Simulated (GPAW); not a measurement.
Here is a GPAW 26.7.0 calculation.

Contents of run.py:

```python
from ase.eos import EquationOfState
from ase.io import Trajectory
from ase.spacegroup import crystal
from ase.units import GPa
from gpaw import GPAW, PW, setup_paths

setup_paths.insert(0, '.')

# In 4a
# As 4c
atoms = crystal(['In', 'As'],
                basis=[[0.0, 0.0, 0.0],
                       [0.25, 0.25, 0.25]],
                spacegroup=216, setting=1,  # F-43m
                cellpar=[6.036, 6.036, 6.036, 90.0, 90.0, 90.0],
                primitive_cell=True)

traj = Trajectory('eos.traj', 'w')
volumes, energies = [], []
for x in [0.94, 0.96, 0.98, 1.0, 1.02, 1.04, 1.06]:
    a = atoms.copy()
    a.set_cell(atoms.cell * x**(1 / 3), scale_atoms=True)
    calc = GPAW(mode=PW(600),
                xc='BLYP',
                kpts={'size': (6, 6, 6), 'gamma': True},
                occupations={'name': 'fermi-dirac', 'width': 0.05},
                nbands=18,
                convergence={'density': 1e-05, 'energy': 1e-05},
                eigensolver='davidson',
                maxiter=150,
                txt=f'eos-{x:.2f}.txt')
    a.calc = calc
    energies.append(a.get_potential_energy(force_consistent=True))
    volumes.append(a.get_volume())
    p = -a.get_stress()[:3].mean() / GPa
    calc.write(f'eos-{x:.2f}.gpw')
    traj.write(a)
    print(f'{x:.2f} {volumes[-1]:10.4f} A^3 {energies[-1]:14.6f} eV {p:9.3f} GPa', flush=True)

v0, e0, B = EquationOfState(volumes, energies, eos='birchmurnaghan').fit()
print(f'V0 = {v0:.4f} A^3, E0 = {e0:.6f} eV, B0 = {B / GPa:.2f} GPa')
```

Potentials or basis: PAW data sets generated in the run's folder for this functional, pw.

Run with:

```console
$ gpaw-setup -f BLYP As In
$ OMP_NUM_THREADS=1 python run.py
```

(1) Predict the equilibrium volume.

(2) Estimate the bulk modulus.

Results:

(1) 31.23 Å³/atom (rough: see the caveat).

(2) 44 GPa (rough).

Caveat: the minimum lies near or beyond the end of the volumes run.

Cost: the BLYP equation of state behind this (2 atoms in its input) needed 43 s on one thread of Intel Xeon Platinum 8488C (Sapphire Rapids). The host was shared with other jobs.
